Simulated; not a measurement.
# What spin–orbit coupling does to the bands of HfPt

```xyz
2
Lattice="3.3298 0.0000 0.0000 0.0000 3.3298 0.0000 0.0000 0.0000 3.3298" Properties=species:S:1:pos:R:3 pbc="T T T"
Hf    0.0000    0.0000    0.0000
Pt    1.6649    1.6649    1.6649
```

Atom numbers follow the list: Hf1, Pt2.

Structure from Materials Project entry mp-11455 (possibly hypothetical), not relaxed further.

All numbers are computed: DFT, PBE, all-electron LAPW, scalar-relativistic; DFT, PBE, all-electron LAPW, Dirac equation with spin-orbit coupling.

Sampling and basis: a Γ-centred 11×11×11 k mesh, Fermi–Dirac smearing of 0.03 eV, basis error target 0.25 meV/atom, no spin polarisation.

Levels between -6 and 4 eV, each run counted from its own valence-band top where it has a gap, else its Fermi level. Scalar levels are listed once for both spins; with the coupling every spinor state is counted. Levels near the edges of the range can cross them.

At Γ (0.000, 0.000, 0.000) the scalar-relativistic levels are -5.63 (×2), -3.21 (×3), 1.08 (×2). What are they with spin–orbit coupling?

-5.76 (×4), -3.48 (×4), -2.74 (×2), 1.14 (×4).

At M (0.500, 0.500, 0.000) the scalar-relativistic levels are -4.35 (×2), -1.85, -1.33, 0.04 (×2), 1.75. What are they with spin–orbit coupling?

-4.61 (×2), -4.23 (×2), -1.87 (×2), -1.30 (×2), -0.10 (×2), -0.05 (×2), 1.80 (×2).

At R (0.500, 0.500, 0.500) the scalar-relativistic levels are -4.40 (×3), -2.39 (×3), -1.79 (×2), 2.18. What are they with spin–orbit coupling?

-4.68 (×4), -4.34 (×2), -2.86 (×2), -2.21 (×4), -1.72 (×4), 2.16 (×2).

Timing: of two timed runs behind this (inputs of 2 atoms), the shorter took 24 s of wall time and the longer 5.1 min, on one thread (processor not recorded). Launch command: `dft run input.yaml --threads 1 --pin off --max-ram 2048MiB --backend cpu --events-out ev --progress --plain --runs-dir out`. The program was a development build.
